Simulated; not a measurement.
How much do the gradients of S2O5F2 depend on the method?

Cell: a computed structure from the Materials Project (it need not be an observed phase), atoms as given.

Space group P-42_1c (No. 114); a = 7.4942, c = 9.2495 Å.

| site | Wyckoff | site symmetry | x | y | z |
| --- | --- | --- | --- | --- | --- |
| S | 8e | 1 | 0.5784 | 0.1739 | 0.6358 |
| O9 | 8e | 1 | 0.5249 | 0.7908 | 0.5124 |
| O10 | 8e | 1 | 0.3858 | 0.7046 | 0.7470 |
| O17 | 4d | 2.. | 0.5000 | 0.0000 | 0.2183 |
| F | 8e | 1 | 0.5934 | 0.2576 | 0.0846 |

One atom of each set is listed.

First run. The numbers come from a DFT calculation (PBE, plane waves and PAW, scalar-relativistic, 420 eV cutoff, Γ-centred 3×3×3 k-points, Fermi–Dirac smearing 0.02 eV).

| site | V_zz (10²¹ V/m²) | η |
| --- | --- | --- |
| S | -10.64 | 0.35 |
| O9 | 11.07 | 0.12 |
| O10 | 10.96 | 0.18 |
| O17 | 17.15 | 0.64 |
| F | 24.2 | 0.10 |

Second run. The same atoms and settings, except that the functional is PBEsol.

(1) What does the second run give?

## Answers

(1) 

```json
{"site": "S", "V_zz": "-10.62", "η": "0.34", "change of V_zz": "+0.02"}
{"site": "O9", "V_zz": "10.77", "η": "0.12", "change of V_zz": "-0.30"}
{"site": "O10", "V_zz": "10.65", "η": "0.19", "change of V_zz": "-0.31"}
{"site": "O17", "V_zz": "16.88", "η": "0.63", "change of V_zz": "-0.27"}
{"site": "F", "V_zz": "23.9", "η": "0.10", "change of V_zz": "-0.39"}
```

The largest change of V_zz is on F, from 24.2 to 23.9. In per cent, |V_zz| changes by 0 on S, -3 to -2 on O, -2 on F (all sites that start above 0.5).

For the first run: At this cell the PBE pressure is 7 GPa, so with PBE the cell would grow if it were relaxed. The entry's cell may itself be off. The largest force is 1.4 eV/Å, so the atoms aren't at the calculated equilibrium and relaxing them would move these values.
For the second run: At this cell the principal stresses reach 6 GPa in size with PBEsol, which can matter for small gradients. The largest force is 1.1 eV/Å, so the atoms aren't at the calculated equilibrium and relaxing them would move these values.

Timing: of two timed runs behind this (inputs of 36 atoms), the shorter took 74 s of wall time and the longer 82 s, on one thread of Arm Neoverse V2. Launch command: `dft run input.yaml --threads 1 --pin off --max-ram 2560MiB --backend cpu --events-out ev --progress --plain --runs-dir out`. The hosts were shared, so the times are rough. The program was a development build.
